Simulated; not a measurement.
Crystal: BaFeO3.

```xyz
5
Lattice="4.0200 0.0000 0.0000 0.0000 4.0200 0.0000 0.0000 0.0000 4.0200" Properties=species:S:1:pos:R:3 pbc="T T T"
Ba    0.0000    0.0000    0.0000
Fe    2.0100    2.0100    2.0100
O     2.0100    0.0000    2.0100
O     0.0000    2.0100    2.0100
O     2.0100    2.0100    0.0000
```

- Program: an electronic-structure code
- Task: relaxation of cell and atoms
- Functional: revPBE
- Dispersion: D4
- Potentials or basis: built-in PAW
- Cutoff: 420 eV (not typed: the program's choice for these potentials)
- k mesh: 7 × 7 × 7
- Occupations: fermi-dirac, width 0.05 eV
- Spin: collinear spin, ferromagnetic start
- Starting moments: [0.0, 3.0, 0.0, 0.0, 0.0] μB

At the start: volume 12.99 Å³/atom.

Question: Where does the relaxation end?

Answer: It ends after 7 steps and the volume is 12.26 Å³/atom (-5.7 %); space group Pm-3m (No. 221, to 0.05 Å); moment 3.83 μB per cell.

The path:
| step | energy change (eV) | largest force (eV/Å) | volume (Å³) |
| --- | --- | --- | --- |
| 1 | 0.0000 | 0.0000 | 64.96 |
| 2 | -0.0912 | 0.0000 | 62.01 |
| 3 | -0.0961 | 0.0000 | 61.34 |
| 4 | -0.0959 | 0.0000 | 61.40 |
| 5 | -0.0870 | 0.0000 | 61.40 |
| 6 | -0.0874 | 0.0000 | 61.29 |
| 7 | -0.0871 | 0.0000 | 61.29 |

Final structure:
```cif
data_structure
_symmetry_space_group_name_H-M 'P 1'
_symmetry_Int_Tables_number 1
_cell_length_a 3.9427
_cell_length_b 3.9427
_cell_length_c 3.9427
_cell_angle_alpha 90.000
_cell_angle_beta 90.000
_cell_angle_gamma 90.000
_cell_volume 61.29
loop_
_atom_site_label
_atom_site_type_symbol
_atom_site_fract_x
_atom_site_fract_y
_atom_site_fract_z
_atom_site_occupancy
Ba1 Ba 0.00000 0.00000 0.00000 1
Fe1 Fe 0.50000 0.50000 0.50000 1
O1 O 0.50000 0.00000 0.50000 1
O2 O 0.00000 0.50000 0.50000 1
O3 O 0.50000 0.50000 0.00000 1
```

Caveat: the plane-wave basis is chosen anew once the cell has moved, so the energies of steps on either side of that aren't comparable; the pressure holds a Pulay correction of +0.6 GPa for the finite cutoff; a cell with one magnetic atom can't hold antiferromagnetic order, which such compounds often take; the PAW data sets come from PBE, with cores solved anew for the run's functional, which leaves a small shift of forces and pressure.

The revPBE+D4 cell relaxation behind this (5 atoms in its input) took 7.2 s of wall time on 2 threads of AMD EPYC 9R45 (Zen 5), with a peak memory of 0.47 GiB. The command was `dft run input.yaml --threads 2 --pin off --max-ram 5632MiB --backend cpu --events-out ev --progress --plain --runs-dir out`. The host was shared, and the program was a development build.
